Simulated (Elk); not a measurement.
Files that Elk wrote for Sc, in atomic units. All numbers below come from DFT, PBE, all-electron APW+lo, Dirac cores, scalar-relativistic bands (Elk 11.2.3 with local patches).

```xyz
1
Lattice="0.0000 2.3268 2.3268 2.3268 0.0000 2.3268 2.3268 2.3268 0.0000" Properties=species:S:1:pos:R:3 pbc="T T T"
Sc    0.0000    0.0000    0.0000
```

The cell is the one relaxed in the Materials Project (mp-36), not relaxed further here; entries there can be hypothetical.

Sampling and basis: a Γ-centred 12×12×12 k mesh, Fermi–Dirac smearing of 0.0544 eV, R·Kmax = 8 on the mean sphere radius, lmax = 10, no spin polarisation; no run of a second program bears this one out, and levels, gaps and moments can depend on Elk's basis and start.

Spin polarisation is left out, and whether a magnetic state lies lower isn't shown here.

LINENGY.OUT

```
Species : 1 (Sc), atom : 1
 APW functions :
  l = 0, energy derivative = 0 :   0.1500000000    
  l = 1, energy derivative = 0 :   0.1500000000    
  l = 2, energy derivative = 0 :   0.1500000000    
  l = 3, energy derivative = 0 :   0.1500000000    
  l = 4, energy derivative = 0 :   0.1500000000    
  l = 5, energy derivative = 0 :   0.1500000000    
  l = 6, energy derivative = 0 :   0.1500000000    
  l = 7, energy derivative = 0 :   0.1500000000    
  l = 8, energy derivative = 0 :   0.1500000000    
  l = 9, energy derivative = 0 :   0.1500000000    
  l = 10, energy derivative = 0 :   0.1500000000    
 local-orbital functions :
  l.o. = 1, l = 0, energy derivative = 0 :   0.1500000000    
  l.o. = 1, l = 0, energy derivative = 1 :   0.1500000000    
  l.o. = 2, l = 1, energy derivative = 0 :   0.1500000000    
  l.o. = 2, l = 1, energy derivative = 1 :   0.1500000000    
  l.o. = 3, l = 2, energy derivative = 0 :   0.1500000000    
  l.o. = 3, l = 2, energy derivative = 1 :   0.1500000000    
  l.o. = 4, l = 0, energy derivative = 0 :   0.1500000000    
  l.o. = 4, l = 0, energy derivative = 0 :   -1.609270660    
  l.o. = 5, l = 1, energy derivative = 0 :   0.1500000000    
  l.o. = 5, l = 1, energy derivative = 0 :  -0.8176704789    
  l.o. = 6, l = 2, energy derivative = 0 :   0.1500000000    
  l.o. = 6, l = 2, energy derivative = 1 :   0.1500000000    
  l.o. = 6, l = 2, energy derivative = 2 :   0.1500000000
```

EVALCORE.OUT

```
Species :    1 (Sc), atom :    1
 n =  1, l =  0, k =  1 :   -161.1601736    
 n =  2, l =  0, k =  1 :   -17.01610654    
 n =  2, l =  1, k =  1 :   -13.96682328    
 n =  2, l =  1, k =  2 :   -13.79624440
```

Question: The reference level, the Fermi level, lies at 0.20695 Ha. How far below it, in eV, is the 2s level of the first atom?

Answer: 468.66 eV.

Cost: the Elk run behind this took 17 s of wall time on one thread of Intel Xeon Platinum 8488C (Sapphire Rapids). Launch command: `OMP_NUM_THREADS=1 elk`. The host was shared, so the time is rough.
